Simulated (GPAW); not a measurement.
Set up this calculation in GPAW 26.7.0, as an ASE script.

* Task: relaxation of cell and atoms
* Functional: PBEsol
* Potentials or basis: PAW data sets generated in the run's folder for this functional
* Cutoff: 600 eV
* Basis: pw
* k mesh: 9 × 9 × 9
* Occupations: fermi-dirac, width 0.05 eV
* Spin: no spin polarisation
* Target pressure: 20 GPa
* Maxiter: 150
* Optimizer: BFGS
* Fmax: 0.02 eV/Å
* Max steps: 60
* Target pressure: 20 GPa
* Convergence: density=1e-05 forces=0.0001

Crystal: Bi.

```
CELL_PARAMETERS angstrom
-1.98143 1.98143 1.98143
1.98143 -1.98143 1.98143
1.98143 1.98143 -1.98143
ATOMIC_POSITIONS crystal
Bi 0.00000 0.00000 0.00000
```

This isn't the form of Bi at room conditions, which is rhombohedral.

One way to write it, as run:

run.py

```python
from ase import Atoms
from ase.filters import FrechetCellFilter
from ase.io import write
from ase.optimize import BFGS
from ase.units import GPa
from gpaw import GPAW, PW, setup_paths

setup_paths.insert(0, '.')

atoms = Atoms(['Bi'],
              cell=[[-1.9814305318, 1.9814305318, 1.9814305318],
                    [1.9814305318, -1.9814305318, 1.9814305318],
                    [1.9814305318, 1.9814305318, -1.9814305318]],
              scaled_positions=[[0.0, 0.0, 0.0]],
              pbc=True)

calc = GPAW(mode=PW(600),
            xc='PBEsol',
            kpts={'size': (9, 9, 9), 'gamma': True},
            occupations={'name': 'fermi-dirac', 'width': 0.05},
            nbands=15,
            convergence={'density': 1e-05, 'forces': 0.0001},
            maxiter=150,
            txt='gpaw.txt')
atoms.calc = calc
opt = BFGS(FrechetCellFilter(atoms, scalar_pressure=20 * GPa), trajectory='relax.traj', logfile='-')
done = opt.run(fmax=0.02, steps=60)
calc.write('gs.gpw')
write('result.traj', atoms)
print('Converged:', done)
print('Cell:', atoms.cell.cellpar().round(4))
print('Volume:', round(atoms.get_volume(), 4))
print(atoms.get_scaled_positions().round(5))
```

Potentials or basis: PAW data sets generated in the run's folder for this functional, pw.

Run with:

```bash
$ gpaw-setup -f PBEsol Bi
$ OMP_NUM_THREADS=1 python run.py
```

Results of the run:

```json
{
 "Relaxed volume": "24.31 Å³/atom",
 "Relaxed cell": "a = 3.161 Å, b = 3.161 Å, c = 3.161 Å, α = 109.47°, β = 109.47°, γ = 109.47°",
 "Space group after relaxing (to 0.05 Å)": "Im-3m (No. 229)",
 "Energy change on relaxing (the enthalpy is what falls)": "+278.4 meV/atom",
 "Ionic steps": "5",
 "Pressure after relaxing": "20.0 GPa",
 "Band gap on the k mesh": "none (metal or under the smearing width)"
}
```

Caveat: the real-space grid changes only in steps as the cell moves; the volume moved by over 15 % at a fixed basis, so the end points are rough; spin-orbit coupling is left out, which moves the levels of the heavy elements.

It took 46 s on 1 thread of Arm Neoverse V1 (shared host), peak memory 0.17 GiB.
